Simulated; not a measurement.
## BaSi₂: enthalpy against pressure

BaSi₂, P-3m1, a = 4.035 Å, c = 5.203 Å. The structure is a COD entry; whether it is the stable form wasn't checked. The program: PBEsol, PAW, 420 eV, Γ-centred 12×12×8 mesh on 3 atoms, Gaussian smearing 0.10 eV; no spin polarisation. Cell and atoms are relaxed at each pressure, and no other structure is tried, so the rows at high pressure may lie past a change of phase. y is the enthalpy over the state at zero pressure; there V0 = 24.452 Å³/atom. The pressures are the targets, met within 0.05 GPa.

| P (GPa) | y (eV/atom) |
| --- | --- |
| -3.0 | -0.4716 |
| 0.0 | 0.0000 |
| 3.0 | 0.4465 |
| 8.0 | 1.1498 |
| 15.0 | 2.0721 |
| 30.0 | ? |
| 60.0 | 7.0587 |

Problem. Fit y = c1 P + c2 P² + c3 P³ to the other rows, say what c1 and c2 mean, and predict the missing value.

Solution. Least squares on the rows shown. y = 0.15240 P − 0.0010850 P² + 8.4283×10⁻⁶ P³. Since dH/dP = V, c1 is V0: 0.15240 eV/GPa × 160.2 = 24.414 Å³ against 24.452; c2 = −V0/(2B0) gives B0 = 70 GPa, where a Birch–Murnaghan fit to the volumes of the same runs (not shown) gives 56 GPa: a cubic over this range folds the higher terms into c2. Above P = −c2/(3 c3) = 43 GPa the cubic's slope, the volume, would rise with pressure, so the form fails there. At P = 30.0 the fit asked for gives 3.8231 eV/atom. The run gave 3.8792 eV/atom, so the fit is 0.0561 eV/atom too low, 0.74 % of the span of the series, against an rms of 0.0029 eV/atom on the fitted rows. With a term in P⁴ added, a fit to the same known rows predicts 3.9330 eV/atom, which misses by about as much or more on the other side: the known rows don't fix the higher terms. Also, this row ran on the mesh 15×15×10, its neighbour on 12×12×10, which can shift it a little.

The mesh isn't the same in all rows (12×12×8, 12×12×10, 15×15×10).

Cost: 7 of the runs behind this (inputs of 3 atoms) took 29 to 65 s of wall time each (median 38 s), on one thread of Intel Xeon Platinum 8259CL (Skylake/Cascade Lake), where recorded. For example: PBEsol cell relaxation, 54 s. Some hosts were shared with other jobs. The program was a development build.
